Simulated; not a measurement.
## VAgO3: a ladder of calculations

Cell of run 1: an entry of the Crystallography Open Database (COD), taken as it stands.

Space group C2/c (No. 15); a = 10.4370, b = 9.8970, c = 5.5320 Å, β = 99.69°.

```
site  Wyckoff  site symmetry       x       y       z
   V       8f              1  0.8007  0.9141  0.2150
 Ag5       4e              2  0.5000  0.7155  0.2500
 Ag7       4e              2  0.5000  0.0889  0.2500
  O9       8f              1  0.3645  0.2722  0.3312
 O13       8f              1  0.6394  0.9040  0.1715
 O17       8f              1  0.8533  0.0499  0.4265
```

One atom of each set is listed; the run and its k-mesh use a cell of 20 atoms with edges of 7.19, 7.19, 5.53 Å.

Relaxed positions (PBE, cell held):

V (0.8050, 0.9158, 0.2172)
Ag5 (0.5000, 0.7283, 0.2500)
Ag7 (0.5000, 0.0908, 0.2500)
O9 (0.3682, 0.2737, 0.3432)
O13 (0.6421, 0.9089, 0.1700)
O17 (0.8572, 0.0538, 0.4259)

All runs are DFT with the program (plane waves and PAW, scalar-relativistic unless spin–orbit coupling is named, Γ-centred meshes, Fermi–Dirac smearing where given) in this cell.

Run 1: PBE, atoms as given; 420 eV, 4×4×5 k-points, smearing 0.02 eV.
Run 2: PBE, atoms relaxed; 420 eV, 4×4×5 k-points, smearing 0.02 eV.
Run 3: r2SCAN, at the relaxed atoms; 500 eV, 4×4×5 k-points, smearing 0.02 eV.

```tsv
run	V V_zz (η)	Ag5 V_zz (η)	Ag7 V_zz (η)	O9 V_zz (η)	O13 V_zz (η)
1	-4.08 (0.46)	1.17 (0.25)	3.97 (0.22)	-4.13 (0.12)	-2.90 (0.14)
2	?	?	?	?	?
3	-4.02 (0.32)	-1.39 (0.79)	4.87 (0.19)	-4.31 (0.04)	-3.07 (0.21)
```

V_zz in 10²¹ V/m²; 5 of the 6 sets of like atoms are followed.

Problem. Estimate the row of run 2.

Solution. V: -4.24 (0.33); Ag5: 1.15 (0.76); Ag7: 4.09 (0.17); O9: -4.32 (0.06); O13: -2.92 (0.17). It lies nearest to run 3, from whose tensors on these sites it differs by 0.79 at most (largest principal value of the difference, on Ag7). Taken one at a time, the positions of the atoms (as given or relaxed) move the tensors on these sites by up to 0.95 (largest principal value of the change, on Ag5), the functional (r2SCAN with its higher cutoff) by 0.79 (Ag7). On some sites the largest principal value moves to another axis from run to run, and the sign of V_zz can flip with it. On Ag5 V_xx and V_yy change places between runs (or their axes turn by over 50°), so η hides a larger change.

Without spin–orbit coupling (the program notes it for Ag) the gradients can shift by some per cent, and by up to a factor of two, as the program warns. In runs 1, 3 the atoms aren't at the calculated equilibrium (largest force 0.64, 0.45 eV/Å).

Timing: 3 timed runs behind this (inputs of 20 atoms) needed 68 s to 4.9 min of wall time each, on one thread of AMD EPYC 7R13 (Zen 3). Launch command: `dft run input.yaml --threads 1 --pin off --max-ram 3072MiB --backend cpu --events-out ev --progress --plain --runs-dir out`. The hosts were shared with other jobs. The program was a development build.
